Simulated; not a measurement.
# Co: equation of state with LDA

The system is Co.

```
Co
1.0
     2.47200    0.00000    0.00000
    -1.23600    2.14081    0.00000
     0.00000    0.00000    4.02114
Co
2
Cartesian
  1.2360 0.7136 3.0159
  0.0000 1.4272 1.0053
```

* Program: an electronic-structure code
* Task: equation of state
* Functional: LDA
* Potentials or basis: built-in PAW
* Cutoff: 420 eV
* Density cutoff: 1680 eV
* k mesh: 12 × 12 × 7
* Occupations: fermi-dirac, width 0.05 eV
* Spin: collinear spin, ferromagnetic start
* Starting moments: [2.0, 2.0] μB

```yaml
Equilibrium_volume: "9.99 Å³/atom (rough: see the caveat)"
Bulk_modulus_at_fixed_shape_and_positions: 275 GPa (rough)
```

Energy against volume, from the lowest point:
```tsv
volume (Å³/atom)	energy (meV/atom)
10.002	0.00
10.215	4.01
10.427	14.89
10.640	31.65
10.853	53.47
11.066	79.76
11.279	110.03
```

All runs of the series together: 42 s on 2 threads of Arm Neoverse N1, on a shared host.

Caveat: the minimum lies near or beyond the end of the volumes run; the cell was scaled at fixed shape and fractional positions, which overstates the stiffness of a crystal with free parameters, most of all of layers and chains.
